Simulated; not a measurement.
**Sensitivity of the gradients in RbMgCO3F to the input**

This input was run with an electronic-structure code:

```yaml
crystal:
  lattice:
    - [9.1729040949, 0.0, 0.0]
    - [-4.5864520474, 7.9439679726, 0.0]
    - [0.0, 0.0, 4.017772]
  atoms:
    - { symbol: Rb, position: [0.0, 0.382546, 0.0] }
    - { symbol: Rb, position: [0.617454, 0.617454, 0.0] }
    - { symbol: Rb, position: [0.382546, 0.0, 0.0] }
    - { symbol: Mg, position: [0.0, 0.718828, 0.5] }
    - { symbol: Mg, position: [0.281172, 0.281172, 0.5] }
    - { symbol: Mg, position: [0.718828, 0.0, 0.5] }
    - { symbol: C, position: [0.6666666667, 0.3333333333, 0.5] }
    - { symbol: C, position: [0.3333333333, 0.6666666667, 0.5] }
    - { symbol: C, position: [0.0, 0.0, 0.5] }
    - { symbol: O, position: [0.799026, 0.482318, 0.5] }
    - { symbol: O, position: [0.517682, 0.316708, 0.5] }
    - { symbol: O, position: [0.683292, 0.200974, 0.5] }
    - { symbol: O, position: [0.482318, 0.799026, 0.5] }
    - { symbol: O, position: [0.316708, 0.517682, 0.5] }
    - { symbol: O, position: [0.200974, 0.683292, 0.5] }
    - { symbol: O, position: [0.0, 0.141521, 0.5] }
    - { symbol: O, position: [0.858479, 0.858479, 0.5] }
    - { symbol: O, position: [0.141521, 0.0, 0.5] }
    - { symbol: F, position: [0.721114, 0.0, 0.0] }
    - { symbol: F, position: [0.0, 0.721114, 0.0] }
    - { symbol: F, position: [0.278886, 0.278886, 0.0] }
kpoints:
  mp_grid: { grid: [3, 3, 6] }
scf:
  occupations: { method: fermi_dirac, width: 0.01 }
hamiltonian:
  xc: pbe
  pseudopotentials: { kind: paw }
output:
  forces: true
  stress: true
  populations: true
  efg:
    quadrupole_moments_barn: { Rb: 0.1335, Mg: 0.1994, O: -0.02558 }
    contact_densities: true
basis:
  ecutwfc: "200 eV"
```

```sh
dft run input.yaml --threads 1 --pin off --max-ram 2560MiB --backend cpu --events-out ev --progress --plain --runs-dir out
```

It converged. Of its output the block on the nuclei alone is shown, without the SCF iterations, energies, forces and stress (one atom of each set):

```
--- PAW observables at the nuclei: V_zz in 10²¹ V/m², potentials from the cell's mean, atoms counted from 1 ---
  atom   1  Rb V_zz =    -2.486306   η = 0.1287   by run symmetry: allowed   C_q = -8.0258 MHz
            electrostatic potential = -5304.687575 V   contact ρ = 361968.764080 e/Å³
  atom   4  Mg V_zz =    -0.900096   η = 0.1514   by run symmetry: allowed   C_q = -4.3398 MHz
            electrostatic potential = -1097.422850 V   contact ρ = 7796.310980 e/Å³
  atom   7  C  V_zz =    +0.631385   η = 0.0000   by run symmetry: allowed
            electrostatic potential = -405.406010 V   contact ρ = 867.924703 e/Å³
  atom   9  C  V_zz =    +0.717058   η = 0.0000   by run symmetry: allowed
            electrostatic potential = -405.394452 V   contact ρ = 868.383312 e/Å³
  atom  10  O  V_zz =    +9.961498   η = 0.8182   by run symmetry: allowed   C_q = -6.1614 MHz
            electrostatic potential = -611.961452 V   contact ρ = 2158.609386 e/Å³
  atom  16  O  V_zz =    +8.847189   η = 0.4376   by run symmetry: allowed   C_q = -5.4722 MHz
            electrostatic potential = -611.582988 V   contact ρ = 2159.807120 e/Å³
  atom  19  F  V_zz =    +3.881117   η = 0.0777   by run symmetry: allowed
            electrostatic potential = -725.423717 V   contact ρ = 3132.661413 e/Å³
```

**Question.** Can these gradients be trusted, and how do they compare with a run on standard settings?

**Answer.** Not as converged values. Against the standard input the change is `scf.occupations.width`: 0.02 → 0.01; `basis.ecutwfc`: not typed → 200 eV. A site carries the number of its first atom; V_zz in 10²¹ V/m².

| site | V_zz standard | η standard | V_zz here | η here |
| --- | --- | --- | --- | --- |
| Rb | -2.45 | 0.13 | -2.49 | 0.13 |
| Mg | -0.95 | 0.21 | -0.90 | 0.15 |
| C7 | 2.07 | 0.00 | 0.63 | 0.00 |
| C9 | 2.25 | 0.00 | 0.72 | 0.00 |
| O10 | 13.03 | 0.84 | 9.96 | 0.82 |
| O16 | 11.45 | 0.47 | 8.85 | 0.44 |
| F | 5.87 | 0.09 | 3.88 | 0.08 |

The largest change of V_zz is on O10, from 13.03 to 9.96. In per cent, |V_zz| changes by +1 on Rb, -5 on Mg, -70 to -68 on C, -24 to -23 on O, -34 on F (all sites that start above 0.5). At these positions the changed run has forces up to 1.0 eV/Å, so its atoms aren't at their own equilibrium. Its pressure is -6 GPa, against -1 GPa in the reference run. SCF iterations: 8 and 10. New warnings: cutoff below recommended. In the changed run the cutoff of 200 eV lies below the one recommended for these PAW files, so its values aren't converged ones.

On the reference run: The largest force is 0.3 eV/Å, so the atoms aren't at the calculated equilibrium and relaxing them would move these values. Without spin–orbit coupling (the program notes it for Rb) the gradients can shift by some per cent, and by up to a factor of two, as the program warns.

Cost: of two timed runs behind this (inputs of 21 atoms), the shorter took 22 s of wall time and the longer 44 s, on one thread of Arm Neoverse V2. The hosts were shared, so the times are rough. The program was a development build.
